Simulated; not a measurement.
Input and command of a calculation (plane waves; scalar-relativistic PAW potentials unless the input names others):

```yaml
crystal:
  lattice:
    - [0.0, 3.1905135, 3.2876865]
    - [3.1905135, 0.0, 3.2876865]
    - [3.1905135, 3.1905135, 0.0]
  atoms:
    - { symbol: In, position: [0.0, 0.0, 0.0] }
    - { symbol: Sb, position: [0.75, 0.75, 0.75] }
basis:
  ecutwfc: 420
kpoints:
  mp_grid: { grid: [12, 11, 13] }
hamiltonian:
  xc: pbe
scf:
  occupations: { method: gaussian, width: 0.15 }
  max_iter: 50
output:
  forces: true
  eigenvalues: true
  stress: true
```

```bash
dft run input.yaml --threads 1 --pin off --max-ram 2560MiB --backend cpu --events-out ev --progress --plain --runs-dir out
```

Abridged log:
```
Warning: crystal.symmetry: narrowed to the stabiliser of the k-point mesh — unitary ops 8 → 1; excluded 7 operations that carry a point of the 12×11×13 mesh (shift [0, 0, 0]) off the mesh (the run samples exactly the mesh kpoints.mp_grid names, as under crystal.symmetry.detect: false, and its converged state has the mesh's symmetry, not the crystal's; ε∞, the Born charges and the force constants of a linear response (`dielectric:` by the response, `phonons.method: dfpt`) are averaged over those of the crystal's operations that the state keeps within a tolerance, where `mesh_tensors`, `unaverag ...
Pseudopotentials: kind: paw
Pseudopotential: In, paw, valence charge 13, recommended cutoff 420 eV (normal)
Pseudopotential: Sb, paw, valence charge 15, recommended cutoff 420 eV (normal)
Functional definition: PBE
Crystal: 2 atoms, lattice volume = 66.933 Å³
Basis set: ecut = 420 eV, 1299 PW (Γ), exchange–correlation on 64×64×64 points (8 copies of the dense FFT grid, shifted against one another)
Bands: 18, of which v1, the nominal top of the filled ones, is band 14 counted from 1 (13 counted from 0)
Symmetry: 1 space group operations
k-points: 859 of 1716 (time reversal used)
Initial density: superposition of atomic densities (neutral atoms: chi_scale 0, normalization atom), corrected by the library's trained network
Initial wavefunctions: pseudopotential atomic-orbital guess
Functional: x = pbe(κ = 0.804, μ = 0.21951497), c = pbe(β = 0.06672455)
SCF iter   1: F=—  HF=-12082.518541 eV  |F-HF|=—  |Δ(HF+E_count)|=         —  Δρ=1.90e-3  dr2=5.55e-3  ethr=1.77e-3  ⟨swp⟩=5.5  Hψ=77695  notcnv=0
SCF iter   2: F=—  HF=-12082.515604 eV  |F-HF|=—  |Δ(HF+E_count)|=   2.94e-3  Δρ=9.15e-4  dr2=5.80e-4  ethr=1.98e-5  ⟨swp⟩=2.0  Hψ=30066  notcnv=0
SCF iter   3: F=—  HF=-12082.515621 eV  |F-HF|=—  |Δ(HF+E_count)|=   1.69e-5  Δρ=2.72e-4  dr2=5.72e-5  ethr=2.07e-6  ⟨swp⟩=2.0  Hψ=23182  notcnv=0
SCF iter   4: F=—  HF=-12082.515699 eV  |F-HF|=—  |Δ(HF+E_count)|=   7.73e-5  Δρ=1.22e-4  dr2=1.44e-5  ethr=2.04e-7  ⟨swp⟩=2.0  Hψ=18598  notcnv=0
SCF iter   5: F=—  HF=-12082.515721 eV  |F-HF|=—  |Δ(HF+E_count)|=   2.22e-5  Δρ=2.86e-5  dr2=9.42e-7  ethr=5.13e-8  ⟨swp⟩=2.0  Hψ=18899  notcnv=0
SCF iter   6: F=-12082.515722 eV  HF=-12082.515722 eV  |F-HF|=1.61e-8  |Δ(HF+E_count)|=   1.23e-6  Δρ=4.41e-6  dr2=1.32e-8  ethr=3.57e-10  ⟨swp⟩=5.0  Hψ=75308  notcnv=0
SCF 1 converged in 6 iterations: F = -12082.515722 eV  dr2 = 1.32e-8
SCF converged after 6 iterations
Free energy (F): -12082.515722 eV
Harris-Foulkes:  -12082.515722 eV  (|F-HF|=1.61e-8)
Internal energy: -12082.515491 eV  (E = F + TS)
E sigma→0 (E₀):  -12082.515607 eV
Entropy (-TS):   -0.000231 eV (-0.115 meV/atom)
Fermi energy:    7.723340 eV
--- Forces (eV/Å), atoms counted from 1 ---
  atom   1  In     0.00014428     0.00014865     0.00011042
  atom   2  Sb    -0.00014384    -0.00014815    -0.00011027
--- Stress (GPa, compression-positive) ---
        4.214297      -0.000160       0.001438
       -0.000160       4.213601      -0.000139
        0.001438      -0.000139       3.403621
  P = ⅓ Tr σ = 3.9438 GPa (39.438 kbar)
```

One setting here is unusual or wrong in general: a mesh that breaks the symmetry (kpoints.mp_grid.grid: [12, 12, 12] → [12, 11, 13]). For this cell it did little harm to the result: the run converged in 6 SCF iterations (reference: 6) with an energy at zero smearing 0.03 meV/atom below the reference's, pressure 3.94 GPa, largest force 0.000 eV/Å, no gap on the mesh. The program drops the symmetry operations that the mesh breaks, which leaves more k-points to solve, 859 here. A reference run from the same start on usual settings converged with pressure 3.94 GPa, largest force 0.000 eV/Å, no gap on the mesh.

Time: 2.8 min on 1 thread of Intel(R) Xeon(R) Processor @ 2.50GHz (Skylake/Cascade Lake) (shared host), peak memory 1.2 GiB.